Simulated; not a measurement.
# SiO2: the cost of one run

Program: an electronic-structure code. Level of theory: DFT LDA, scalar-relativistic, plane waves, PAW. These are calculated values, not measurements.

31 further runs of the same task are left out: 1 that didn't finish, 30 set aside as unsound or not needed.

## (1) The system as given

Symmetry: P4_2/mnm, No. 136, tetragonal system. Conventional cell: a = 4.155 Å, b = 4.155 Å, c = 2.661 Å, α = 90.00°, β = 90.00°, γ = 90.00°. Si (site symmetry mmm) has 6 O at 1.75 to 1.80 Å as nearest neighbours. O (site symmetry m2m) has 3 Si at 1.75 to 1.80 Å as nearest neighbours.

Coordinates:

```cif
data_structure
_symmetry_space_group_name_H-M 'P 1'
_symmetry_Int_Tables_number 1
_cell_length_a 4.1549
_cell_length_b 4.1549
_cell_length_c 2.6614
_cell_angle_alpha 90.000
_cell_angle_beta 90.000
_cell_angle_gamma 90.000
_cell_volume 45.94
loop_
_atom_site_label
_atom_site_type_symbol
_atom_site_fract_x
_atom_site_fract_y
_atom_site_fract_z
_atom_site_occupancy
Si1 Si 0.50000 0.50000 0.50000 1
Si2 Si 0.00000 0.00000 0.00000 1
O1 O 0.69444 0.69444 0.00000 1
O2 O 0.19444 0.80556 0.50000 1
O3 O 0.30556 0.30556 0.00000 1
O4 O 0.80556 0.19444 0.50000 1
```

It goes back to an entry of the Materials Project, which need not be the stable form.

This cell was relaxed beforehand with the same method: volume 7.66 Å³/atom, gap on the mesh 5.82 eV.

## (2) Plan of the line

Atoms count from 1 in the order of the input.

One atom moved over a plane, all else fixed.

- shift of O3 along [0 1 0]: 11 values from −0.580 to 0.580 Å
- shift of O3 along [0 0 1]: 11 values from −0.580 to 0.580 Å

Nothing else is relaxed (all other atoms fixed). Energies count from the relaxed crystal. Points are written as (first, second).

## (3) Grid point (0.580 Å, −0.580 Å)

Input file input.yaml:

```yaml
crystal:
  lattice:
    - [4.1548619926, 0.0, 0.0]
    - [0.0, 4.1548619926, 0.0]
    - [0.0, 0.0, 2.6614337312]
  atoms:
    - { symbol: Si, position: [0.5, 0.5, 0.5] }
    - { symbol: Si, position: [0.0, 0.0, 0.0] }
    - { symbol: O, position: [0.6944352006, 0.8340306916, -0.2179276505] }
    - { symbol: O, position: [0.1944352006, 0.8055647994, 0.5] }
    - { symbol: O, position: [0.3055647994, 0.3055647994, 0.0] }
    - { symbol: O, position: [0.8055647994, 0.1944352006, 0.5] }
basis:
  ecutwfc: 420
kpoints:
  mp_grid: { grid: [6, 6, 8] }
hamiltonian:
  xc: lda
  pseudopotentials: { kind: paw, paw: { folder: soft_1 } }
scf:
  occupations: { method: gaussian, width: 0.05 }
output:
  forces: true
  stress: true
  eigenvalues: true
```

Run with:

```sh
> dft run input.yaml --threads 2 --pin off --max-ram 4096MiB --backend cpu --events-out ev --progress --plain --runs-dir out
```

What time and memory should one allow on 2 threads of Arm Neoverse N1, shared host?

About 15 s, with a peak of 0.39 GiB.
